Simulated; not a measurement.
**Choice of functional: CdS**

```
Cd S
1.0
     0.00000    2.91000    2.91000
     2.91000    0.00000    2.91000
     2.91000    2.91000    0.00000
Cd S
1 1
Direct
  0.00000 0.00000 0.00000
  0.75000 0.75000 0.75000
```

Atoms are numbered in the order listed.

The conventional cell has a = 5.820 Å, b = 5.820 Å, c = 5.820 Å, α = 90.00°, β = 90.00°, γ = 90.00°. Cd (atom 1) is surrounded by 4 S at 2.52 Å. Around S (atom 2) lie 4 Cd at 2.52 Å.

The cell is COD entry 1011260, as deposited and not checked against the literature; nothing was relaxed. It is an old determination, and later ones may differ.

One fixed cell is solved with several functionals by all-electron LAPW, scalar-relativistically. A positive pressure means that the functional wants a larger cell.

Sampling and basis: a Γ-centred 9×9×9 k mesh, Fermi–Dirac smearing of 0.03 eV, basis error target 0.5 meV/atom, no spin polarisation.

Problem. One of the runs gave P (GPa) = 3.33, gap over the k mesh and a high-symmetry path (eV) = 1.16, lowest level at Γ above −25 eV, from the valence-band top or, without a gap, the Fermi level (eV) = -12.41. Which setting was it?
A. r²SCAN
B. PBE
C. LDA
D. PBEsol

Solution. B. The full set:
```csv
setting,P (GPa),gap over the k mesh and a high-symmetry path (eV),"lowest level at Γ above −25 eV, from the valence-band top or, without a gap, the Fermi level (eV)"
PBE,3.33,1.16,-12.41
LDA,-2.05,0.88,-12.41
PBEsol,0.16,1.02,-12.42
r²SCAN,1.90,1.62,-12.90
```

Timing: 4 timed runs behind this (inputs of 2 atoms) needed 21 to 29 s of wall time each, on one thread of Arm Neoverse V1 or Arm Neoverse V2. Launch command: `dft run input.yaml --threads 1 --pin off --max-ram 2048MiB --backend cpu --events-out ev --progress --plain --runs-dir out`. The hosts were shared with other jobs. The program was a development build.
